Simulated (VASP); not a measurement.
Crystal: MgSiH6O6.

```
CELL_PARAMETERS angstrom
5.14130 0.00000 0.00000
0.00000 5.23670 0.00000
-0.01140 0.00000 7.39009
ATOMIC_POSITIONS crystal
Mg 0.25253 0.99958 0.24899
Mg 0.74747 0.49958 0.75101
Si 0.74871 0.49822 0.24940
Si 0.25129 0.99822 0.75060
H 0.51030 0.63502 0.49245
H 0.48970 0.13502 0.50755
H 0.00640 0.88028 0.98952
H 0.99360 0.38028 0.01048
H 0.72507 0.05147 0.23234
H 0.27493 0.55147 0.76766
H 0.18938 0.46233 0.28358
H 0.81062 0.96233 0.71642
H 0.08969 0.31591 0.55946
H 0.91031 0.81591 0.44054
H 0.56620 0.15447 0.95123
H 0.43380 0.65447 0.04877
O 0.62602 0.48515 0.47869
O 0.37398 0.98515 0.52131
O 0.12883 0.02526 0.97940
O 0.87117 0.52526 0.02060
O 0.09113 0.30231 0.69429
O 0.90887 0.80231 0.30571
O 0.54606 0.15772 0.81708
O 0.45394 0.65772 0.18292
O 0.04974 0.33863 0.31557
O 0.95026 0.83863 0.68443
O 0.60213 0.19264 0.19848
O 0.39787 0.69264 0.80152
```

The cell comes from a database or a generator and needn't be the stable form of this composition.

Base run:

* Program: VASP 6.6.1
* Functional: r2SCAN
* Potentials or basis: VASP PAW PBE potentials, release 64 (Mg, Si, H, O)
* Cutoff: 520 eV
* k mesh: 5 × 4 × 3
* Occupations: fermi-dirac, width 0.02 eV
* Spin: no spin polarisation

Its results: band gap on the k mesh 6.09 eV, indirect (least direct gap 6.15 eV); pressure -5.8 GPa; largest force 0.484 eV/Å.

Q: The run is repeated on the same cell with these changes: functional from r2SCAN to PBE; further incar settings from LREAL = Auto; ALGO = Normal; EDIFF = 1e-08; NBANDS = 68 to LREAL = Auto; ALGO = Fast; EDIFF = 1e-08; NBANDS = 68. What comes out?

A: Band gap on the k mesh 5.43 eV, indirect (least direct gap 5.49 eV); pressure 0.1 GPa; largest force 0.149 eV/Å.

Caveats: an odd mesh through Γ misses points on the zone boundary, where band edges often lie; the PAW data sets were made with another functional, which shifts forces and pressure a little (some runs).

Cost: of two timed runs behind this (inputs of 28 atoms), the shorter took 8.1 min of wall time and the longer 18 min, on one MPI rank of Intel Xeon Platinum 8559C (Emerald Rapids). Launch command: `mpirun -np 1 vasp_std > vasp.out`. The hosts were shared, so the times are rough.
